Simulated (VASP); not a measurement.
Crystal: CeCuSn.

```
Ce Sn Cu
1.0
     4.58267    0.00000    0.00000
    -2.29134    3.96871    0.00000
     0.00000    0.00000    7.68722
Ce Sn Cu
2 2 2
Direct
  0.00000 0.00000 0.48770
  0.00000 0.00000 0.98770
  0.33333 0.66667 0.72530
  0.66667 0.33333 0.22530
  0.66667 0.33333 0.79465
  0.33333 0.66667 0.29465
```

The cell is a database's computed one.

Base run:

| Item | Value |
| --- | --- |
| Program | VASP 6.6.1 |
| Functional | LDA |
| Potentials or basis | VASP PAW LDA potentials, release 64 (Ce, Sn_d, Cu) |
| Cutoff | 520 eV |
| k mesh | 5 × 5 × 3 |
| Occupations | fermi-dirac, width 0.05 eV |
| Spin | collinear spin, ferromagnetic start |
| Starting moments | [1.0, 1.0, 0.0, 0.0, 0.6, 0.6] μB |
| Hubbard terms | Ce f U = 3 eV, Cu d U = 3 eV |

Its results: net moment 1.84 μB per cell; site moments Ce +0.86; Sn -0.00; Cu +0.01 μB.

Task: The run is repeated on the same cell with these changes: hubbard terms from Ce f U = 3 eV, Cu d U = 3 eV to Ce f U = 2 eV, Cu d U = 2 eV. What comes out?

Result: Net moment 2.04 μB per cell; site moments Ce +0.97; Sn -0.01; Cu -0.01 μB.

Caveats: the magnetic or orbital state may not be the lowest.

Not every run made on this cell is shown here.

Timing: of two timed runs behind this (inputs of 6 atoms), the shorter took 11 min of wall time and the longer 15 min, on one MPI rank of Intel Xeon 6975P-C (Granite Rapids). Launch command: `mpirun -np 1 vasp_std > vasp.out`. The hosts were shared, so the times are rough.
